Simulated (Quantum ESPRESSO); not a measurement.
## Si in Quantum ESPRESSO: the effect of functional

The system is Si.

```
Si
1.0
     3.83132    0.00000    0.00000
    -1.91566    3.31802    0.00000
     0.00000    0.00000    6.33262
Si
4
Direct
  0.66667 0.33333 0.93699
  0.33333 0.66667 0.43699
  0.66667 0.33333 0.56301
  0.33333 0.66667 0.06301
```

This isn't the form of Si at room conditions, which is diamond.

Alike in all runs:

- Program: Quantum ESPRESSO 7.5
- Task: phonons
- k mesh: 6 × 6 × 4, shifted
- Occupations: fermi-dirac, width 0.05 eV
- Spin: no spin polarisation

Each run relaxes the cell or the atoms first.

| functional | potentials or basis | cutoff | relaxed volume (Å³/atom) | highest phonon frequency (cm⁻¹) |
| --- | --- | --- | --- | --- |
| LDA | PseudoDojo 0.4.1 SR LDA standard | 435 eV | 19.61 | 510 |
| AM05 | PseudoDojo 0.4.1 SR PBE standard | 490 eV | 20.15 | 505 |
| BLYP | PseudoDojo 0.4.1 SR PBE standard | 490 eV | ? | ? |
| WC | PseudoDojo 0.4.1 SR PBE standard | 490 eV | 20.20 | 503 |
| vdW-DF-cx | PseudoDojo 0.4.1 SR PBE standard | 490 eV | 20.26 | 503 |

What does the run with functional BLYP give?

Relaxed volume 21.36 Å³/atom; highest phonon frequency 483 cm⁻¹.

Caveats: the potentials were made for another functional, which shifts forces and pressure (some runs).

Wall time of the runs: LDA phonon run, 99 s; WC phonon run, 2.7 min; AM05 phonon run, 3.1 min; BLYP phonon run, 3.6 min; vdW-DF-cx phonon run, 7.5 min. They ran on one thread of Intel Xeon 6975P-C (Granite Rapids). Each time covers all that its run computed. The hosts were shared with other jobs, which can slow a run.
